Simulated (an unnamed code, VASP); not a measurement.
# B27P26O (O_P) in two plane-wave programs

One calculation is typed for both programs; each brings its own data sets. How far apart do they land? The cell is taken from a series of runs on this material, whose earlier steps may have relaxed, scaled, displaced or heated it; both programs get it as it stands.

Main program and level: unnamed code; plane waves, with VASP 6.6.1 beside it; r2SCAN.

### Step 1. The starting structure

The cell holds 54 atoms: 27 B, 26 P and 1 O. Its edges and angles: a = 9.623 Å, b = 9.623 Å, c = 9.623 Å, α = 60.0°, β = 60.0°, γ = 60.0°. It derives from BP (BP (F-43m)). Nearest the centre at fractional (0.250, 0.583, 0.583): O54 at 0.58 Å, B9 at 1.76 Å, B17 at 1.77 Å, B15 at 2.22 Å, B18 at 2.23 Å, P50 at 3.09 Å, P39 at 3.10 Å, P49 at 3.20 Å. The cell carries charge −1.

Coordinates:

```xyz
54
Lattice="0.0000 6.8046 6.8046 6.8046 0.0000 6.8046 6.8046 6.8046 0.0000" Properties=species:S:1:pos:R:3 pbc="T T T"
B     6.7971    6.8020    0.0087
B     2.2831    9.0362    6.8285
B    11.3233    4.5398    6.8134
B     9.0610    6.8063    2.2948
B     4.5323    2.2635    2.2730
B     6.7970    4.5392    2.2867
B    11.3161    6.8068    4.5499
B     6.7822    9.0373   11.3276
B     8.8735    4.5085    4.7360
B     6.8064    2.2944    9.0599
B     9.0726    4.5398    9.0641
B     4.5327    6.7956    2.2734
B     2.2637    2.2837    4.5422
B     4.5460    4.5392    4.5378
B     6.6598    6.9735    4.4005
B     4.5500    2.2952    6.8047
B     6.9953    4.5085    6.6142
B     9.2100    6.9751    6.9507
B     6.7969    4.5482   11.3422
B     2.2680    6.8020    4.5378
B    11.3191    9.0989   11.3517
B     2.2677    4.5487    6.8130
B     4.5541    6.8063    6.8018
B     6.8014    9.0882    6.8091
B     4.5324    4.5560    9.0777
B     6.8092    6.8068    9.0569
B     9.0640    9.0998    9.0953
P     3.4023    3.4111    3.4017
P     5.6719    5.6900    3.4126
P     7.9254    7.9605    3.4059
P     5.6834    3.3938    5.6524
P    10.2035    7.9611    5.6849
P     7.9571    3.3928    7.9253
P    10.1968    5.6922    7.9376
P    12.4704    7.9461    7.9430
P     3.4099    5.6720    5.6733
P     5.6651    7.9605    5.6662
P     7.9341   10.2204    5.6749
P     5.7443    5.6683    7.8658
P     7.9441    7.9611    7.9443
P    10.2082   10.2204    7.9489
P     7.9359    5.6720   10.1996
P    10.2023    7.9461   10.2112
P    12.4647   10.2194   10.2054
P     3.4090    7.9105    7.9543
P     5.6610   10.2157    7.9476
P     7.9326   12.4765    7.9552
P     5.6552    7.9111   10.2005
P     7.9117   10.1983   10.2287
P    10.1251   12.4729   10.2896
P     7.9343    7.9260   12.4796
P    10.1845   10.1974   12.5024
P    12.4588   12.4766   12.4812
O     7.9344    5.0938    5.6752
```

### Step 2. The unnamed code: single point, r2SCAN

The unnamed code runs on its PAW soft_1 files.

With cell and atoms fixed, the geometry can't cause a difference; cores, projectors, grids and the points listed under the comparison can.

File input.yaml:

```yaml
crystal:
  checkpoint: "../qm1_M2.relax.run"
  host: checkpoint
total_charge: -1
basis:
  ecutwfc: 500
  xc_grid: 2
hamiltonian:
  xc: r2scan
  pseudopotentials: { kind: paw, paw: { folder: soft_1 } }
kpoints:
  mp_grid: { grid: [2, 2, 2], shift: [0.5, 0.5, 0.5] }
magnetization:
  spin_polarized: true
  initial_magnetization: 2
  spin_locking: { lock_magnetization: hard }
scf:
  occupations: { method: fixed }
  max_iter: 100
output:
  forces: true
  eigenvalues: true
  charged_corrections:
    epsilon: 9.31
    static_epsilon: 9.42
    defect_position: [0.25, 0.583333, 0.583333]
  eigenstates: { localisation: true }
  populations: true
  efg: {}
  band_densities: [{ bands: [v1, v1] }, { bands: [c1, c1] }]
  write_density: true
  write_potential: true
  volumetric_format: npy
checkpoint:
  read: "../qm1_M2.relax.run"
  write: "../qm1_M2.point.run"
  compress: false
  write_wavefunctions: false
  write_every: 100000
```

Launch:

```console
dft run input.yaml --threads 4 --pin off --max-ram 7536MiB --backend cpu --events-out ev --progress --plain --runs-dir out
```

Numbers of over 12 decimals in the logs are rounded to 6 here.

The log of the run:

```text
Warning: This run holds its total moment fixed (magnetization.spin_locking.lock_magnetization: hard) and mixes its density by anderson or broyden (scf.mixing.algorithm, typed or taken by auto). Slabs with a fixed moment have converged under broyden above another state at the same moment, at the default mixing steps and at smaller ones, and under scf.lower_state_search: standard, light or off a state that such a mixer [...]
crystal.checkpoint: the structure is that of <dir>, a `relax` run, at its step 16: its result, under r2scan at a charge of -1 e; 54 atoms read, 0 with a starting moment; crystal.structure_sha256 for this input is
Engine: dft, aarch64-unknown-linux-gnu
Pseudopotentials: kind: paw
Pseudopotential: B, paw, valence charge 3, recommended cutoff 500 eV (meta_gga), soft_1/B.paw
Pseudopotential: P, paw, valence charge 5, recommended cutoff 500 eV (meta_gga), soft_1/P.paw
Pseudopotential: O, paw, valence charge 6, recommended cutoff 500 eV (meta_gga), soft_1/O.paw
Functional definition: r2SCAN
  parameter k0 = 0.174
  parameter k1 = 0.065
  parameter a1 = 4.9479
  exchange = r2scan_x(k0 = k0, k1 = k1, a1 = a1)
  correlation = r2scan_c
Crystal: 54 atoms, lattice volume = 630.129 Å³
Basis set: ecut = 500 eV, 16049 PW (Γ), exchange–correlation on 144×144×144 points (8 copies of the dense FFT grid, shifted against one another)
Bands: 164, of which v1, the nominal top of the filled ones, is band 109 counted from 1 (108 counted from 0)
Symmetry: 1 space group operations
Space group: P1 (ITA 1), of the structure as read, at distance tolerance 8.6e-5 Å
Magnetic group: BNS 1.1 (UNI 1), of the structure as read, at distance tolerance 8.6e-5 Å
k-points: 4 of 8 (time reversal used)
Non-local potential: B, projectors of the file, l = 0: 2, l = 1: 2, l = 2: 1
Non-local potential: P, projectors of the file, l = 0: 2, l = 1: 2, l = 2: 1
Non-local potential: O, projectors of the file, l = 0: 2, l = 1: 2, l = 2: 1
PAW form: soft (Blöchl's): semilocal exchange-correlation on the pseudo side does not see the compensation charge
PAW frozen core: B, regenerated for the run's functional (the file was generated under x = pbe(κ = 0.804, μ = 0.219515), c = pbe(β = 0.066725))
PAW frozen core: P, regenerated for the run's functional (the file was generated under x = pbe(κ = 0.804, μ = 0.219515), c = pbe(β = 0.066725))
PAW frozen core: O, regenerated for the run's functional (the file was generated under x = pbe(κ = 0.804, μ = 0.219515), c = pbe(β = 0.066725))
PAW one-centre angular grid: B, 302 points (default); XC on 223 of its mesh's 2233 points in the sphere
PAW one-centre angular grid: P, 302 points (default); XC on 160 Gauss nodes
PAW one-centre angular grid: O, 302 points (default); XC on 160 Gauss nodes
Initial density: read from a saved state, or passed on in memory by an earlier SCF of this step, an earlier step, the calling program or the single point that the run made first
Stability of the state it starts from, as read at its close in the collinear treatment: not read, because the mixer in use, unlike msr1, does not test its closes by its own steps (another_mixer); its run was given moments
Starting moments: Σ|m| = 2 μB on 54 of 54 sites; this step starts from the density that it was given
Initial wavefunctions: those read from a saved state, or passed on in memory by an earlier step or the calling program
Functional: x = r2scan, c = r2scan; τ floored in thin density (d = 2e-4 eV/Å³)
SCF iter   1: F=—  HF=-24545.953835 eV  |F-HF|=—  |Δ(HF+E_count)|=         —  Δρ=3.88e-7 (↑3.88e-7 ↓3.79e-7)  dr2=4.10e-9  dr2_τ=1.86e-11  dr2_m=1.07e-11  M=2.000 μB ∫|m|=2.270 μB  β_m=1.20  ethr=5.97e-12  ⟨swp⟩=3.5  Hψ=3096  notcnv=0
preconditioner: auto → Resta (q_TF=auto, 2.286 Å⁻¹)  ε∞=4.7  [insulator: Δε(μ)=0.515 eV  Ē_g=11.350 eV  n_scr=136 (ndim 8)  ℏωp=21.7 eV  f_vac=0.000  ε∞_Penn≈4.7]
spin=Collinear: Resta preconditioning applied to the charge; magnetization (m = ρ↑ − ρ↓) channel mixes plain (no charge-response kernel on spin).
SCF iter   2: F=-24545.953835 eV  HF=-24545.953835 eV  |F-HF|=7.39e-10  |Δ(HF+E_count)|=  5.78e-10  Δρ=2.92e-7 (↑2.92e-7 ↓2.92e-7)  dr2=2.41e-9  dr2_τ=9.94e-12  dr2_m=9.02e-13  M=2.000 μB ∫|m|=2.270 μB  ethr=1.88e-12  ⟨swp⟩=7.4  Hψ=5684  notcnv=0
SCF 1 converged in 2 iterations: F = -24545.953835 eV  dr2 = 2.41e-9
[...]
E_corr1          = +0.260537  (monopole, q²α_M/2εL)
  F Makov-Payne    = n/a  (the rows are of the electrons' constant alone; dft place-levels tells what screens the charge)
  no potential alignment in this run, which stands beside a crystal: run the host's input off dft write-host-input, and read the two finished runs by dft place-levels (neither reads a slab, a wire or a sheet, whose cell leaves a vacuum)
--- Band table (eV; the first three rows and the last of 8) ---
  k-point 0 ↑: bands = [... 105 lower, 8.0074, 8.5891, 8.6637, 9.1589, 9.9904, 10.8392, 10.9065, 11.0185, ... 51 higher]
  k-point 1 ↑: bands = [... 105 lower, 7.7573, 8.2523, 8.4467, 9.3807, 10.1065, 10.8876, 11.6792, 11.7313, ... 51 higher]
  k-point 2 ↑: bands = [... 105 lower, 7.6580, 8.2591, 8.2609, 9.4768, 10.2089, 10.7241, 11.5627, 11.7395, ... 51 higher]
  k-point 3 ↓: bands = [... 105 lower, 7.8182, 8.3059, 8.4883, 10.6807, 10.9491, 11.5487, 11.7262, 11.7673, ... 51 higher]
--- Löwdin populations: 54 sites ---
  site symbol       q [e]    m [muB]
     0      B      3.6434     0.0060
     1      P      4.3153    -0.0006
     2      B      3.6499     0.0046
     3      P      4.2845    -0.0213
     4      B      3.6443     0.0129
     5      P      4.2816    -0.0371
     6      B      3.6447     0.0177
     7      P      4.3463     0.0082
     8      B      3.6436     0.0064
     9      O      6.4098     0.0745
    10      B      3.6440     0.0122
    11      P      4.2810    -0.0372
    12      B      3.6441     0.0167
    13      P      4.3467     0.0076
    14      B      3.6498     0.0048
    15      P      4.2833    -0.0229
    16      B      3.1955     0.0255
    17      P      4.3205    -0.0000
    18      B      3.6447     0.0446
    19      P      4.3156    -0.0005
    20      B      3.6443     0.0129
    21      P      4.2816    -0.0371
    22      B      3.6379     0.0604
    23      P      4.3129    -0.0020
[...]
46      B      3.6436     0.0250
    47      P      4.4181    -0.0002
    48      B      3.5941    -0.0012
    49      P      4.3171     0.0000
    50      B      3.6441     0.0167
    51      P      4.3466     0.0076
    52      B      3.6461     0.0466
    53      P      4.3156    -0.0006
  spilling = 0.008650 (of n_electrons = 218.000000)
--- Band densities, each state counted as filled ---
  window                                       electrons  max residual (eV)  cut levels
  bands: [v1, v1]                    1.000000 + 1.000000             1.0e-5           0
  bands: [c1, c1]                    1.000000 + 1.000000             9.2e-6           0
```

Elapsed: 62 s, on 4 threads of Arm Neoverse V1, shared host; peak memory 3 GiB.

### Step 3. VASP: single point, r2SCAN

The same cell, functional and mesh now go to VASP, with its own data sets.

Lines of VASP's logs that name or quote its potential files are left out.

File INCAR:

```
SYSTEM = B27P26O
PREC = Accurate
ENCUT = 580
EDIFF = 1E-06
NELM = 200
ISMEAR = 0
SIGMA = 0.01
LREAL = Auto
ALGO = Normal
METAGGA = R2SCAN
LASPH = .TRUE.
NELECT = 218
NBANDS = 152
ISPIN = 2
MAGMOM = 0 0 0.01 0.01 0 0.01 0.01 0 0.01 0.02 0.01 0.03 0.01 0.01 0.28 0.02 0.01 0.28 0 0 0.02 0 0.01 0.01 -0 0.01 0.02 -0 0 -0 0.01 -0 0 0 -0 -0 -0 -0 -0 -0 -0 -0 -0 -0 0 -0 -0 0 0.01 -0 0 0 -0 0.07
LORBIT = 11
LWAVE = .FALSE.
LCHARG = .FALSE.
ISIF = 2
ISYM = 0
NUPDOWN = 2
GGA_COMPAT = .FALSE.
LMIXTAU = .TRUE.
KPAR = 4
```

File POSCAR:

```
B27P26O
1.0
    0.0000000000      6.8045562257      6.8045562257
    6.8045562257      0.0000000000      6.8045562257
    6.8045562257      6.8045562257      0.0000000000
B P O
27 26 1
Direct
    0.0010011872      0.0002796473      0.9986202985
    0.9979690565      0.0055432403      0.3299882847
    0.0021951426      0.9991025148      0.6649805370
    0.0029444545      0.3343069455      0.9973070002
    0.0003158877      0.3337316745      0.3323351159
    0.0021222829      0.3339375922      0.6649589238
    0.0029884148      0.6656718064      0.9973476872
    0.9980531484      0.6666480199      0.3300723766
    0.0272622782      0.6687453042      0.6353018090
    0.3341760751      0.9972682742      0.0030071977
    0.3329613088      0.9991025148      0.3342143708
    0.3333297112      0.0007750404      0.6653489394
    0.3352218755      0.3322945589      0.0003858177
    0.3329396956      0.3339375922      0.3341415111
    0.3464045414      0.3003005311      0.6784237696
    0.3343306721      0.6656970902      0.0029764443
    0.3032825808      0.6687453042      0.3592815064
    0.3465245276      0.6749554642      0.6785437558
    0.6681905353      0.9986623504      0.0002097636
    0.6666010703      0.0002796473      0.3330204154
    0.6709879695      0.9972682742      0.6661953033
    0.6682275818      0.3330099978      0.0002468100
    0.6652877720      0.3343069455      0.3349636827
    0.6683665895      0.3322945589      0.6672411038
    0.6687627882      0.6653051522      0.0007820164
    0.6653284590      0.6656718064      0.3350076431
    0.6709572161      0.6656970902      0.6663499004
    0.2506079842      0.2493122926      0.2506899099
    0.2520954204      0.2494230191      0.5841146486
    0.2528402139      0.2476920904      0.9170343668
    0.2471005461      0.5835842323      0.2516521376
    0.2529562347      0.5824971225      0.9170130646
    0.2469658774      0.9177398642      0.2516405260
    0.2522544559      0.9142546384      0.5842736842
    0.2512070416      0.9161003706      0.9165556406
    0.5830916585      0.2506636700      0.2504610755
    0.5850151386      0.2476920904      0.5848594421
    0.5849861651      0.2489951851      0.9170053934
    0.5724012835      0.5835630682      0.2606176111
    0.5849938364      0.5824971225      0.5849754630
    0.5849849021      0.5831914560      0.9170041303
    0.5831160078      0.9158198222      0.2504457371
    0.5845364123      0.9161003706      0.5832262698
    0.5849139686      0.9148765545      0.9169331968
    0.9152525606      0.2537147596      0.2472717888
    0.9186706817      0.2493122926      0.5826272124
    0.9184418473      0.2506636700      0.9151108867
    0.9152994948      0.5837672785      0.2473187230
    0.9196329094      0.5835842323      0.5791197743
    0.9285983829      0.5835630682      0.9044205117
    0.9163964578      0.9176122211      0.2484156860
    0.9196212978      0.9177398642      0.5789851056
    0.9184265088      0.9158198222      0.9151352360
    0.2082817170      0.6257423206      0.5403009452
```

File KPOINTS:

```
Points of the shifted mesh
8
Reciprocal
 0.2500000000  0.2500000000  0.2500000000 1
 0.2500000000  0.2500000000  0.7500000000 1
 0.2500000000  0.7500000000  0.2500000000 1
 0.2500000000  0.7500000000  0.7500000000 1
 0.7500000000  0.2500000000  0.2500000000 1
 0.7500000000  0.2500000000  0.7500000000 1
 0.7500000000  0.7500000000  0.2500000000 1
 0.7500000000  0.7500000000  0.7500000000 1
```

Potentials, in the order of the species: B, P and O (PBE family, release 64).

Launch:

```console
mpirun -np 8 vasp_std
```

The log of the run:

```text
[banner, memory and clock lines left out]
running    8 mpi-ranks, on    1 nodes
[...]
|                                                                             |
|           W    W    AA    RRRRR   N    N  II  N    N   GGGG   !!!           |
|           W    W   A  A   R    R  NN   N  II  NN   N  G    G  !!!           |
|           W    W  A    A  R    R  N N  N  II  N N  N  G       !!!           |
|           W WW W  AAAAAA  RRRRR   N  N N  II  N  N N  G  GGG   !            |
|           WW  WW  A    A  R   R   N   NN  II  N   NN  G    G                |
|           W    W  A    A  R    R  N    N  II  N    N   GGGG   !!!           |
|                                                                             |
|     For optimal performance we recommend to set                             |
|       NCORE = 2 up to number-of-cores-per-socket                            |
|     NCORE specifies how many cores store one orbital (NPAR=cpu/NCORE).      |
|     This setting can greatly improve the performance of VASP for DFT.       |
[...]
DAV:   5    -0.507314257947E+03   -0.40663E-01   -0.40555E-01  6072   0.131E+00BRMIX: very serious problems
 the old and the new charge density differ
 old charge density:   217.00000 new  218.00000
BRMIX: very serious problems
 the old and the new charge density differ
 old charge density:   217.00000 new  218.00000
BRMIX: very serious problems
 the old and the new charge density differ
 old charge density:   217.00000 new  218.00000
BRMIX: very serious problems
 the old and the new charge density differ
 old charge density:   217.00000 new  218.00000
    0.410E+01
DAV:   6    -0.476269651555E+03    0.31045E+02   -0.28650E+01  5584   0.131E+01    0.252E+01
DAV:   7    -0.447873391568E+03    0.28396E+02   -0.11049E+01  5864   0.908E+00    0.618E+00
DAV:   8    -0.453564976210E+03   -0.56916E+01   -0.10745E+01  5472   0.952E+00    0.278E+00
DAV:   9    -0.454570018292E+03   -0.10050E+01   -0.32397E+00  5200   0.468E+00    0.197E+00
[...]
DAV:  17    -0.454853051028E+03   -0.43326E-04   -0.61796E-05  5712   0.247E-02    0.922E-03
DAV:  18    -0.454853063752E+03   -0.12723E-04   -0.97491E-06  5488   0.975E-03    0.588E-03
DAV:  19    -0.454853062825E+03    0.92668E-06   -0.19836E-06  3984   0.422E-03
   1 F= -.45485306E+03 E0= -.45485306E+03  d E =-.704796E-12  mag=     2.0000
```

Hardware: 8 MPI ranks of Intel Xeon 6975P-C (Granite Rapids), shared host.

OUTCAR, selected parts (step 3):

```text
  FREE ENERGIE OF THE ION-ELECTRON SYSTEM (eV)
  ---------------------------------------------------
  free  energy   TOTEN  =      -454.8530628248 eV

  energy  without entropy=     -454.8530628248  energy(sigma->0) =     -454.85306282

 magnetization (x)
# of ion       s       p       d       tot
------------------------------------------
    1        0.001   0.003   0.000   0.003
    2        0.001   0.001   0.000   0.002
    3        0.001   0.005   0.000   0.006
    4        0.003   0.006   0.000   0.009
    5        0.002   0.002   0.000   0.003
    6        0.001   0.005   0.000   0.006
    7        0.003   0.006   0.000   0.009
    8        0.001   0.001   0.000   0.002
    9        0.003   0.010   0.000   0.013
   10        0.007   0.017   0.000   0.024
   11        0.001   0.005   0.000   0.006
   12        0.009   0.027   0.000   0.036
   13        0.003   0.010   0.000   0.013
[...]
--------------------------------------------------
tot          0.174   0.759   0.000   0.932

[... 1 further part left out ...]
```

The cell is charged against a uniform background.

The run ends at a pressure of 2.24 GPa, with forces up to 0.15 eV/Å.

### Step 4. Comparison

Known differences besides the potentials themselves: VASP starts from the moments at which the unnamed code ended; VASP keeps PBE cores, the unnamed code makes them for the functional; fixed occupations in the unnamed code, narrow Gaussian smearing in VASP; the cutoff is 500 eV in the unnamed code and 580 eV in VASP (PREC = Accurate, projectors in real space); site moments are counted in spheres of each program's own size. Total energies have different zeros and are not compared.

Both answers:

| quantity | unnamed code | VASP | difference |
| --- | --- | --- | --- |
| total moment, fixed by the input (μB) | 2.00 | 2.00 | 0.00 |
| moment on B18 (μB) | 0.28 | 0.34 | -0.06 |
| moment on B15 (μB) | 0.28 | 0.34 | -0.06 |
| moment on O54 (μB) | 0.07 | 0.08 | -0.01 |

The largest component of a force difference here is 105 meV/Å. The cell carries a charge of -1 e against a uniform background, so its pressure also hangs on how the neutralising background is counted, and in a defect's cell a gap may be the spacing between its levels.

### Step 5. Summary of results

| Property | Result |
| --- | --- |
| r.m.s. force difference (single point, r2SCAN) | 18 meV/Å |

In words: The r.m.s. force difference is 18 meV/Å (single point, r2SCAN), beyond the 12 meV/Å picked in this series as the mark of a large difference. What causes the difference of the single point, r2SCAN pair stays open here. Such differences can come from data sets, numerical settings and the points named under the comparisons, not from the functional's error against experiment.

[Lines on the potential files, build, host, timing and source positions are cut from VASP's logs without a mark.]

[Logs are printed without paths, hosts, clocks, repeated set-up lines and the standing remarks that a program may print on its own settings, such as how far it seeks lower states.]

[Hosts, paths, dates, database ids (printed as entryN), source tags and the programs' standing remarks are cut or masked in the printed files.]

[VASP runs that did not converge can be left out without a line of their own.]
